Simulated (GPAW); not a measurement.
# CoO (Fm-3m) in GPAW: settings compared

One crystal, CoO, is run at these levels: PBEsol, PBEsol+D3, PBEsol+D3(BJ), PBEsol+D3(BJ)+ATM; tasks: relaxation of cell and atoms.

All numbers are computed with GPAW 26.7.0; they aren't measurements. Logs are shortened: lines on timing, memory, paths and dates and some standing lists are left out, and cuts for length are marked. The log counts tension as positive stress, the text compression.

### 1 Starting point

Symmetry: Fm-3m, No. 225, cubic system. The conventional cell has a = 4.263 Å, b = 4.263 Å, c = 4.263 Å, α = 90.00°, β = 90.00°, γ = 90.00°. Around Co (site symmetry m-3m) lie 6 O at 2.13 Å. O (site symmetry m-3m) has 6 Co at 2.13 Å as nearest neighbours.

### 2 Relaxation of cell and atoms, PBEsol, collinear spin, ferromagnetic start

Input file run.py:

```python
from ase import Atoms
from ase.filters import FrechetCellFilter
from ase.io import write
from ase.optimize import BFGS
from gpaw import GPAW, PW, setup_paths

setup_paths.insert(0, '.')

atoms = Atoms(['Co', 'O'],
              cell=[[0.0, 2.1315, 2.1315],
                    [2.1315, 0.0, 2.1315],
                    [2.1315, 2.1315, 0.0]],
              scaled_positions=[[0.0, 0.0, 0.0],
                                [0.5, 0.5, 0.5]],
              pbc=True)
atoms.set_initial_magnetic_moments([2.0, 0.0])

calc = GPAW(mode=PW(800),
            xc='PBEsol',
            kpts={'size': (9, 9, 9), 'gamma': True},
            occupations={'name': 'fermi-dirac', 'width': 0.05},
            nbands=17,
            convergence={'density': 1e-05, 'forces': 0.0001},
            maxiter=150,
            txt='gpaw.txt')
atoms.calc = calc
opt = BFGS(FrechetCellFilter(atoms), trajectory='relax.traj', logfile='-')
done = opt.run(fmax=0.02, steps=60)
calc.write('gs.gpw')
write('result.traj', atoms)
print('Converged:', done)
print('Cell:', atoms.cell.cellpar().round(4))
print('Volume:', round(atoms.get_volume(), 4))
print(atoms.get_scaled_positions().round(5))
```

Potentials or basis: PAW data sets generated in the run's folder for this functional, pw.

Started as:

```sh
> gpaw-setup -f PBEsol Co O
> OMP_NUM_THREADS=1 python run.py
```

gpaw.txt:

```text
__  _  _
 | _ |_)|_||  |
 |__||  | ||/\| - 26.7.0

Input parameters:
  mode=PW(ecut=800.0),
  convergence={'density': 1e-05, 'forces': 0.0001},
  kpts=MonkhorstPack(size=(9, 9, 9), gamma=True),
  maxiter=150,
  nbands=17,
  occupations=Occupations(name='fermi-dirac', width=0.05),
  xc=XC(name='PBEsol')

Diagonalizing LCAO Hamiltonian
Converting LCAO to pw mode

              O

       Co

Atoms  # Å, Bohr magnetons
|   | symbol |        x |        y |        z |    initial magnetic moments |
|---|--------|----------|----------|----------|-----------------------------|
| 0 |     Co | 0.000000 | 0.000000 | 0.000000 | ( 0.0000,  0.0000,  2.0000) |
| 1 |      O | 2.131500 | 2.131500 | 2.131500 | ( 0.0000,  0.0000,  0.0000) |

Unit cell  # Å
| periodic |        x |        y |        z |  lengths |    angles |
|----------|----------|----------|----------|----------|-----------|
|      yes | 0.000000 | 2.131500 | 2.131500 | 3.014396 | 60.000000 |
|      yes | 2.131500 | 0.000000 | 2.131500 | 3.014396 | 60.000000 |
|      yes | 2.131500 | 2.131500 | 0.000000 | 3.014396 | 60.000000 |

Number of symmetries: 48
Symmetry operations  # r_c * U_cc + t_c -> r_c
|    | kind |            matrix            |
|----|------|------------------------------|
|  0 |  σ   |  1, 0, 0,  1, 0,-1,  1,-1, 0 |
|  1 |  C2  |  1, 0, 0,  1,-1, 0,  1, 0,-1 |
|  2 |  E   |  1, 0, 0,  0, 1, 0,  0, 0, 1 |
|  3 |  σ   |  1, 0, 0,  0, 0, 1,  0, 1, 0 |
|  4 |  C4  |  1, 0,-1,  1, 0, 0,  1,-1, 0 |
|  5 |  S6  |  1, 0,-1,  1,-1, 0,  1, 0, 0 |
|  6 |  σ   |  1, 0,-1,  0, 1,-1,  0, 0,-1 |
|  7 |  C3  |  1, 0,-1,  0, 0,-1,  0, 1,-1 |
|  8 |  S6  |  1,-1, 0,  1, 0, 0,  1, 0,-1 |
[... 174 lines left out ...]
|iter     | |      energy | eigst |  dens |force |  magmom |
|---------|-|-------------|-------|-------|------|---------|
|iter:   1| |  -15.608204 | -0.02 |       |      |  +2.0014|
|iter:   2| |  -15.472289 | -2.11 | -0.86 |      |  +2.0368|
|iter:   3| |  -15.254854 | -2.04 | -0.91 |      |  +2.2676|
|iter:   4| |  -15.309746 | -2.52 | -1.27 |      |  +2.4721|
|iter:   5| |  -15.370766 | -2.94 | -1.55 |      |  +2.7626|
|iter:   6| |  -15.357912 | -3.08 | -1.60 |      |  +2.8993|
|iter:   7| |  -15.358142 | -4.07 | -2.06 |      |  +2.9348|
|iter:   8| |  -15.358475c| -5.21 | -2.77 |      |  +2.9511|
|iter:   9| |  -15.358535c| -6.02 | -3.24 |      |  +2.9505|
|iter:  10| |  -15.358559c| -6.72 | -3.62 |      |  +2.9511|
|iter:  11| |  -15.358562c| -7.78c| -4.30 |      |  +2.9512|
|iter:  12| |  -15.358563c| -8.38c| -5.00 |      |  +2.9513|
|iter:  13| |  -15.358562c| -9.25c| -5.58c|      |  +2.9513|
|iter:  14| |  -15.358562c|-10.14c| -6.34c|-23.50c|  +2.9513|

Converged in 14 steps
Energy contributions relative to reference atoms: (reference = -39902.827428)

Energy contributions:
  Kinetic:          23.845302
  Coulomb:         -21.069716
  Zero:              0.109751
  External:          0.000000
  Xc:              -18.227777
  Entropy:          -0.032245
[... 265 lines left out ...]
|iter:   5| |  -15.371995c| -5.77 | -2.96 |      |  +2.9314|
|iter:   6| |  -15.372026c| -5.59 | -2.95 |      |  +2.9248|
|iter:   7| |  -15.372017c| -7.06 | -3.36 |      |  +2.9224|
|iter:   8| |  -15.372003c| -6.77 | -3.56 |      |  +2.9189|
|iter:   9| |  -15.372001c| -7.96c| -4.45 |      |  +2.9187|
|iter:  10| |  -15.372000c| -7.91c| -4.75 |      |  +2.9185|
|iter:  11| |  -15.372000c| -9.01c| -5.49c|      |  +2.9185|
|iter:  12| |  -15.372000c| -9.85c| -6.05c|-23.37c|  +2.9185|

Converged in 12 steps
Energy contributions relative to reference atoms: (reference = -39902.827428)

Energy contributions:
  Kinetic:          24.752536
  Coulomb:         -21.781534
  Zero:              0.110572
  External:          0.000000
  Xc:              -18.437307
  Entropy:          -0.032534
  Spinorbit:         0.000000
  ----------------------------
  Free energy:     -15.388267
  Extrapolated:    -15.372000
[... 43 lines left out ...]
Forces  # eV/Ang
|        x |        y |        z |
|----------|----------|----------|
| -0.00000 |  0.00000 |  0.00000 |  # Co   0
|  0.00000 | -0.00000 | -0.00000 |  # O    1

Interpolating wave functions to new cell

              O

       Co

Atoms  # Å, Bohr magnetons
|   | symbol |         x |         y |        z |    initial magnetic moments |
|---|--------|-----------|-----------|----------|-----------------------------|
| 0 |     Co | -0.000000 | -0.000000 | 0.000000 | ( 0.0000,  0.0000,  2.5086) |
| 1 |      O |  2.087280 |  2.087280 | 2.087280 | ( 0.0000,  0.0000,  0.2410) |

Unit cell  # Å
| periodic |         x |         y |         z |  lengths |    angles |
|----------|-----------|-----------|-----------|----------|-----------|
|      yes | -0.000000 |  2.087280 |  2.087280 | 2.951860 | 60.000000 |
|      yes |  2.087280 | -0.000000 |  2.087280 | 2.951860 | 60.000000 |
|      yes |  2.087280 |  2.087280 | -0.000000 | 2.951860 | 60.000000 |

Number of symmetries: 48
Symmetry operations  # r_c * U_cc + t_c -> r_c
|    | kind |            matrix            |
|----|------|------------------------------|
|  0 |  σ   |  1, 0, 0,  1, 0,-1,  1,-1, 0 |
|  1 |  C2  |  1, 0, 0,  1,-1, 0,  1, 0,-1 |
|  2 |  E   |  1, 0, 0,  0, 1, 0,  0, 0, 1 |
|  3 |  σ   |  1, 0, 0,  0, 0, 1,  0, 1, 0 |
|  4 |  C4  |  1, 0,-1,  1, 0, 0,  1,-1, 0 |
|  5 |  S6  |  1, 0,-1,  1,-1, 0,  1, 0, 0 |
|  6 |  σ   |  1, 0,-1,  0, 1,-1,  0, 0,-1 |
|  7 |  C3  |  1, 0,-1,  0, 0,-1,  0, 1,-1 |
|  8 |  S6  |  1,-1, 0,  1, 0, 0,  1, 0,-1 |
[... 173 lines left out ...]
SCF iterations
|iter     | |      energy | eigst |  dens |force |  magmom |
|---------|-|-------------|-------|-------|------|---------|
|iter:   1| |  -15.542391 | -1.04 |       |      |  +2.9185|
|iter:   2| |  -15.504289 | -3.42 | -1.27 |      |  +2.9092|
|iter:   3| |  -15.394847 | -2.16 | -1.32 |      |  +2.8396|
|iter:   4| |  -15.396306 | -3.36 | -1.94 |      |  +2.8060|
|iter:   5| |  -15.393730c| -3.88 | -2.14 |      |  +2.8111|
|iter:   6| |  -15.394841c| -4.42 | -2.36 |      |  +2.7781|
|iter:   7| |  -15.394868c| -5.68 | -2.81 |      |  +2.7685|
|iter:   8| |  -15.394884c| -6.06 | -3.14 |      |  +2.7595|
|iter:   9| |  -15.394885c| -7.94c| -4.02 |      |  +2.7592|
|iter:  10| |  -15.394885c| -8.48c| -4.33 |      |  +2.7591|
|iter:  11| |  -15.394886c| -8.85c| -5.05c|      |  +2.7591|
|iter:  12| |  -15.394886c| -9.52c| -5.60c|-23.88c|  +2.7591|

Converged in 12 steps
Energy contributions relative to reference atoms: (reference = -39902.827428)

Energy contributions:
  Kinetic:          28.319556
  Coulomb:         -24.579472
  Zero:              0.114371
  External:          0.000000
  Xc:              -19.234211
  Entropy:          -0.030259
  Spinorbit:         0.000000
  ----------------------------
  Free energy:     -15.410015
  Extrapolated:    -15.394886
[... 33 lines left out ...]
No gap
No difference between direct/indirect transitions

Stress tensor  # eV/Ang^3
|         x |         y |         z |
|-----------|-----------|-----------|
| -0.001772 |  0.000000 |  0.000000 |
|  0.000000 | -0.001772 |  0.000000 |
|  0.000000 |  0.000000 | -0.001772 |

Forces  # eV/Ang
|        x |        y |       z |
|----------|----------|---------|
| -0.00000 | -0.00000 | 0.00000 |  # Co   0
|  0.00000 | -0.00000 | 0.00000 |  # O    1

# Writing to gs.gpw (mode='')
```

stdout:

```text
Step          Energy          fmax
BFGS:    0      -15.374685        0.608897
BFGS:    1      -15.388267        0.482573
BFGS:    2      -15.410015        0.016118
Converged: True
Cell: [ 2.9519  2.9519  2.9519 60.     60.     60.    ]
Volume: 18.1875
[[0.  0.  0. ]
 [0.5 0.5 0.5]]
```

It took 73 s on 1 thread of Arm Neoverse V1, shared host; peak memory 0.22 GiB.

What came out:

```
Free energy                            : -15.4100 eV
Relaxed volume                         : 9.09 Å³/atom
Relaxed cell                           : a = 2.952 Å, b = 2.952 Å, c = 2.952 Å, α = 60.00°, β = 60.00°, γ = 60.00°
Space group after relaxing (to 0.05 Å) : Fm-3m (No. 225)
Energy gained by relaxing              : 18.2 meV/atom
Ionic steps                            : 3
Pressure after relaxing                : 0.3 GPa
Band gap on the k mesh                 : none (metal or under the smearing width)
Net moment                             : 2.76 μB per cell
Site moments                           : Co +2.39; O +0.22 μB
```

The path:
```csv
step,energy change (eV),largest force (eV/Å),pressure (GPa),volume (Å³)
1,0.0000,0.0000,-10.07,19.37
2,-0.0134,0.0000,-8.09,19.12
3,-0.0363,0.0000,0.28,18.19
```

Final structure:
```yaml
crystal:
  lattice:
    - [0.00000, 2.08728, 2.08728]
    - [2.08728, 0.00000, 2.08728]
    - [2.08728, 2.08728, 0.00000]
  atoms:
    - { symbol: Co, position: [0.00000, 0.00000, 0.00000] }
    - { symbol: O, position: [0.50000, 0.50000, 0.50000] }
```

Levels at points of the mesh, in eV from the Fermi level:
Spin up:
```csv
k point,band 5,band 6,band 7,band 8,band 9,band 10,band 11,band 12,band 13
"(0.00, 0.00, 0.00)",-3.28,-3.28,-3.19,-3.19,-3.19,1.04,16.69,18.23,18.23
```
Spin down:
```
           k point  band 3  band 4  band 5  band 6  band 7  band 8  band 9  band 10
(0.00, 0.00, 0.00)   -3.08   -3.08   -1.27   -1.27   -1.27   -0.25   -0.25     1.56
```

Caveat: each step starts from the last one's moments, so a moment once lost doesn't come back; the real-space grid changes only in steps as the cell moves; a cell with one magnetic atom can't hold antiferromagnetic order, which such compounds often take; semilocal functionals often make such compounds metallic where correlation or magnetic order opens a gap, which also shifts bond lengths.

[end of part 1 of 2]
